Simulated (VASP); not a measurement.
Runs of VASP 6.6.1 on Cu2O (Cuprite). It takes space group Pn-3m (No. 224, cubic). The conventional cell has a = 4.260 Å, b = 4.260 Å, c = 4.260 Å, α = 90.00°, β = 90.00°, γ = 90.00°. Around Cu (site symmetry -3m) lie 2 O at 1.84 Å. O (site symmetry -43m) is surrounded by 4 Cu at 1.84 Å. 

| task | level | cell | cutoff (eV) | smearing | gap on the mesh (eV) | pressure (GPa) | relaxed volume (Å³/atom) |
| --- | --- | --- | --- | --- | --- | --- | --- |
| band structure | PW91 | as given | 520 | fermi-dirac 0.05 eV | 0.56 | - | - |
| relaxation of cell and atoms | revPBE | relaxed | 600 | fermi-dirac 0.05 eV | (b) | 0.0 | 13.69 |
| relaxation of cell and atoms | BLYP | relaxed | 600 | fermi-dirac 0.05 eV | 0.49 | 0.0 | 13.98 |
| band structure | revPBE | as given | 520 | fermi-dirac 0.05 eV | 0.54 | (c) | - |
| band structure | AM05 | as given | 520 | fermi-dirac 0.05 eV | 0.51 | - | - |
| relaxation of cell and atoms | BLYP+D3(BJ) | relaxed | 600 | fermi-dirac 0.05 eV | 0.65 | 0.0 | 13.00 |
| relaxation of cell and atoms | BLYP+D4 | relaxed | 600 | fermi-dirac 0.05 eV | 0.63 | 0.0 | (a) |
| single point | PBE | as given | 520 | gaussian 0.011 eV | 0.54 | 4.1 | - |

Alike in all rows: potentials or basis VASP PAW PBE potentials, release 64 (Cu, O); no spin polarisation; k mesh 6 × 6 × 6.

Question: Fill in the values left out.

Answer: (a) 13.11; (b) 0.41; (c) 7.0.

Caveats: the PAW data sets were made with another functional, which shifts forces and pressure a little (some runs).

A k mesh can miss the band edges.

Cost: 8 timed runs behind this (inputs of 6 atoms) took 22 s to 4.7 min of wall time each (median 90 s), on one MPI rank of Intel Xeon 6975P-C (Granite Rapids) or Intel Xeon Platinum 8559C (Emerald Rapids). Of these: PBE single point, 22 s; PW91 band structure, 52 s; revPBE cell relaxation, 72 s; AM05 band structure, 1.8 min; BLYP+D4 cell relaxation, 3 min; BLYP+D3(BJ) cell relaxation, 4.7 min. The times give a sense of scale, and aren't a controlled comparison. The hosts were shared with other jobs.
